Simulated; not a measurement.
**P as a host for Ca**

Theory: DFT PBE+D3(BJ), scalar-relativistic, plane waves, PAW.

Cutoff 420 eV; k points 12×12×8 on the computed 4-atom cell (Γ-centred); Gaussian smearing, width 0.10 eV; no spin polarisation for the host; each changed cell takes a mesh and smearing chosen by its own gap and starts from the host's moments or customary ones, or runs without spin. Cells and atoms are relaxed to the nearest stationary point that keeps the symmetry of their start (forces under 0.02 to 0.04 eV/Å, stress under 0.1 to 0.2 GPa); energies are at zero smearing, without zero-point or thermal terms.

Relaxed host (gap on the mesh 0 eV):

```xyz
4
Lattice="1.6604 -5.0872 0.0000 1.6604 5.0872 0.0000 0.0000 0.0000 4.1653" Properties=species:S:1:pos:R:3 pbc="T T T"
P     1.6604   -4.0024    0.2992
P     1.6604   -1.0848    2.3818
P     1.6604    4.0024    3.8661
P     1.6604    1.0848    1.7835
```

Cases: (1) 2 Ca in a 1×1×1 repeat of the cell, at (0.000 0.000 0.500), (0.500 0.500 0.000) in fractions of that repeat, 2.01 Å from the nearest atom of the relaxed host; (2) 1 Ca in a 1×1×2 repeat of the cell, at (0.000 0.000 0.250) in fractions of that repeat, 2.01 Å from the nearest atom of the relaxed host.

Question: Give the energy per Ca taken from Ca metal (negative: uptake is favourable), the mean voltage, the swelling and the final surroundings.

Answer:
```tsv
case	formula	energy per Ca (eV)	mean voltage (V)	ΔV (%)	principal strains (%)	nearest host atoms of the first Ca	gap (eV)
1	CaP2	-2.00	1.00	+76.5	+78.6 +10.0 -10.2	8 (P) from 2.88 Å	0
2	CaP8	-2.22	1.11	+17.7	+22.7 +2.7 -6.6	8 (P) from 2.94 Å	0
```

Each ion keeps what symmetry its start has, so a lower place off a symmetric site can be missed, above all for H.

Voltages count 2 electrons per Ca and hold for the ions inside the host, not for its break-up into other phases.

Relaxed structure of case 2, the lowest per ion:

```
CELL_PARAMETERS angstrom
1.70464 -5.03477 0.58738
1.70464 5.03477 -0.58738
0.00000 -0.95281 9.76099
ATOMIC_POSITIONS crystal
P 0.82129 0.17871 0.99200
P 0.95456 0.04544 0.56125
P 0.69423 0.30577 0.35390
P 0.59765 0.40235 0.78730
P 0.17871 0.82129 0.50800
P 0.04544 0.95456 0.93875
P 0.30577 0.69423 0.14610
P 0.40235 0.59765 0.71270
Ca 0.00000 0.00000 0.25000
```

In CaP2, CaP8 a bond of the host changes by more than 0.6 Å or the volume by a third: the framework has rearranged or swollen or shrunk strongly, and the figure may no longer describe a topotactic step.

Cost: 3 runs of about 5 core-minutes in all, on Arm Neoverse V1 (shared hosts).